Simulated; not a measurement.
Input and command of a calculation (plane waves; scalar-relativistic PAW potentials unless the input names others):

```yaml
crystal:
  lattice:
    - [3.2300235054, 0.0, 0.0]
    - [-1.6150117527, 2.7972824105, 0.0]
    - [0.0, 0.0, 32.2070166434]
  atoms:
    - { symbol: As, position: [0.6666666667, 0.3333333333, 0.570896032] }
    - { symbol: B, position: [0.0, 0.0, 0.5940091275] }
    - { symbol: As, position: [0.0, 0.0, 0.6587682137] }
    - { symbol: B, position: [0.3333333333, 0.6666666667, 0.6803348586] }
    - { symbol: As, position: [0.3333333333, 0.6666666667, 0.7479894786] }
    - { symbol: B, position: [0.6666666667, 0.3333333333, 0.7616049463] }
basis:
  ecutwfc: 420
kpoints:
  mp_grid: { grid: [9, 9, 1] }
hamiltonian:
  xc: PBE-sol
scf:
  occupations: { method: gaussian, width: 0.05 }
  max_iter: 80
output:
  forces: true
  eigenvalues: true
  stress: true
efield:
  axis: 3
  dipole_correction: true
  ramp_width: 0.04
```

```bash
dft run input.yaml --threads 4 --pin off --max-ram 10240MiB --backend cpu --events-out ev --progress --plain --runs-dir out
```

Problem. What is wrong with this input?

Solution. The program refuses it, because of an unknown functional (hamiltonian.xc: "pbesol" → "PBE-sol"; the functional meant is spelt pbesol). With the sound run's settings it is accepted.

Abridged log:
```
Error: YAML parse error: error: line 18 column 7: hamiltonian.xc: unknown variant `PBE-sol`, expected one of `lda`, `lda-pw`, `pw92`, `pbe`, `pbesol`, `rpbe`, `revpbe`, `blyp`, `pbe0`, `revpbe0`, `b3lyp`, `b3lyp5`, `hse06`, `wpbeh`, `hiss`, `lc_wpbe`, `cam_b3lyp`, `hf`, `r2scan`, `r2scanh`, `r2scan0`, `r2scan50`
  --> <input>:18:7
   |
16 |   mp_grid: { grid: [9, 9, 1] }
17 | hamiltonian:
18 |   xc: PBE-sol
   |       ^ hamiltonian.xc: unknown variant `PBE-sol`, expected one of `lda`, `lda-pw`, `pw92`, `pbe`, `pbesol`, `rpbe`, `revpbe`, `blyp`, `pbe0`, `revpbe0`, `b3lyp`, `b3lyp5`, `hse06`, `wpbeh`, `hiss`, `lc_wpbe`, `cam_b3lyp`, `hf`, `r2scan`, `r2scanh`, `r2scan0`, `r2scan50`
19 | scf:
20 |   occupations: { method: gaussian, width: 0.05 }
   |
```